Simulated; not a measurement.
**ZnS with Ca replacing Zn: Gradients around a point defect**

Defect: Ca replacing Zn, neutral cell, 36 atoms; a supercell of ZnS (space group P6_3mc) built from a COD entry, with the ions relaxed around the defect (PBE).

```cif
data_CaZn17S18
_symmetry_space_group_name_H-M 'P31m'
_symmetry_Int_Tables_number 157
_cell_length_a 6.6026
_cell_length_b 6.6026
_cell_length_c 18.6900
_cell_angle_alpha 90.000
_cell_angle_beta 90.000
_cell_angle_gamma 120.000
loop_
_atom_site_label
_atom_site_type_symbol
_atom_site_symmetry_multiplicity
_atom_site_Wyckoff_symbol
_atom_site_fract_x
_atom_site_fract_y
_atom_site_fract_z
Zn1 Zn 3 c 0.6570 0.6570 0.9962
Zn4 Zn 3 c 0.6678 0.6678 0.5019
Ca Ca 1 a 0.0000 0.0000 0.1597
Zn8 Zn 2 b 0.3333 0.6667 0.1700
Zn10 Zn 3 c 0.0000 0.6682 0.6668
Zn13 Zn 3 c 0.0000 0.6648 0.3371
Zn16 Zn 1 a 0.0000 0.0000 0.8354
Zn17 Zn 2 b 0.3333 0.6667 0.8293
S19 S 3 c 0.6227 0.6227 0.1193
S22 S 3 c 0.6659 0.6659 0.6264
S25 S 1 a 0.0000 0.0000 0.3014
S26 S 2 b 0.3333 0.6667 0.2940
S28 S 3 c 0.0000 0.6696 0.7910
S31 S 3 c 0.0000 0.6648 0.4613
S34 S 1 a 0.0000 0.0000 0.9613
S35 S 2 b 0.3333 0.6667 0.9528
```

One atom of each set is listed.

The numbers come from a DFT calculation (PBE, plane waves and PAW, scalar-relativistic, 420 eV cutoff, Γ-centred 3×3×1 k-points, Fermi–Dirac smearing 0.01 eV).

V_zz is the principal component of the electric field gradient with the largest magnitude, η = (V_xx − V_yy)/V_zz and C_Q = eQV_zz/h.

Moments used: Q(43Ca) = -40.80 mb; Q(33S) = -69.40 mb; Q(67Zn) = 122.0 mb.

The last gradient column comes from a run on the pure host: its own cell of 12 atoms at the same lattice, PBE, 8×8×2 k-points, ions relaxed with PBE. Small differences can come from the two k-meshes.

Task: What gradients do the nuclei at and around the defect feel?

Result: The run is not spin-polarised.

```json
{"site": "Ca", "atoms alike": "1", "distance (Å)": "0.00", "V_zz (10²¹ V/m²)": "1.07", "η": "0.00", "C_Q (MHz)": "-1.06", "V_zz (η) in the pure host": "Zn 0.073 (0.00)"}
{"site": "S19", "atoms alike": "3", "distance (Å)": "2.60", "V_zz (10²¹ V/m²)": "-8.35", "η": "0.47", "C_Q (MHz)": "14.0", "V_zz (η) in the pure host": "0.16 (0.00)"}
{"site": "S25", "atoms alike": "1", "distance (Å)": "2.65", "V_zz (10²¹ V/m²)": "-7.57", "η": "0.00", "C_Q (MHz)": "12.7", "V_zz (η) in the pure host": "0.006 (0.00)"}
{"site": "S34", "atoms alike": "1", "distance (Å)": "3.71", "V_zz (10²¹ V/m²)": "0.25", "η": "0.00", "C_Q (MHz)": "-0.427", "V_zz (η) in the pure host": "0.075 (0.00)"}
{"site": "Zn1", "atoms alike": "3", "distance (Å)": "3.80", "V_zz (10²¹ V/m²)": "0.67", "η": "0.59", "C_Q (MHz)": "1.99", "V_zz (η) in the pure host": "-0.072 (0.00)"}
{"site": "Zn8", "atoms alike": "2", "distance (Å)": "3.82", "V_zz (10²¹ V/m²)": "0.021", "η": "0.00", "C_Q (MHz)": "0.063", "V_zz (η) in the pure host": "0.073 (0.00)"}
{"site": "Zn13", "atoms alike": "3", "distance (Å)": "3.99", "V_zz (10²¹ V/m²)": "0.67", "η": "0.64", "C_Q (MHz)": "1.99", "V_zz (η) in the pure host": "0.051 (0.00)"}
{"site": "S26", "atoms alike": "2", "distance (Å)": "4.56", "V_zz (10²¹ V/m²)": "0.56", "η": "0.00", "C_Q (MHz)": "-0.944", "V_zz (η) in the pure host": "0.006 (0.00)"}
{"site": "S35", "atoms alike": "2", "distance (Å)": "5.43", "V_zz (10²¹ V/m²)": "-0.43", "η": "0.00", "C_Q (MHz)": "0.721", "V_zz (η) in the pure host": "0.075 (0.00)"}
{"site": "S22", "atoms alike": "3", "distance (Å)": "9.00", "V_zz (10²¹ V/m²)": "-0.26", "η": "0.78", "C_Q (MHz)": "0.439", "V_zz (η) in the pure host": "0.16 (0.00)"}
{"site": "Zn10", "atoms alike": "3", "distance (Å)": "9.47", "V_zz (10²¹ V/m²)": "-0.21", "η": "0.97", "C_Q (MHz)": "-0.622", "V_zz (η) in the pure host": "0.073 (0.00)"}
```

The nearest sites are listed, then the nearest (where missing) and the farthest of each element: 11 of 16 sites, with |V_zz| up to 0.82 on the others.

Against the pure host, among the host's own atoms, the gradient tensor moves most on S19 at 2.60 Å, by 8.29 along its most changed direction (V_zz from 0.16 to -8.35, now along another axis); on Zn10, the farthest listed (9.47 Å), it moves by 0.24. On S19, Zn1, Zn13 and Zn10 the largest value lies along another axis than in the host, so the two V_zz can't be compared directly. On S35 and S22 the defect's part outweighs the host's, and V_zz turns sign along the same axis.

The impurity has 4 S at 2.60–2.65 Å.

The defect repeats with the cell of 36 atoms, so it feels its images. Zn8, S26, S35, S22 and Zn10 lie about as near to a second image as to the first, so V_zz and η there (zeros too) aren't those beside a lone defect. The relaxation keeps the site symmetry 3m of the start, so the impurity can move only along its axis; a start off the site could end lower. Where η is near 1 the sign of V_zz means little.

The relaxation (6 steps) took 4.7 min of wall time (4.7 min of CPU time) and 1.3 GiB at its peak, on 1 thread of Arm Neoverse V2 (aarch64; 8 cores open to the job, memory cap 3.0 GiB, no GPU), a shared host with a load of 0.9 a core.
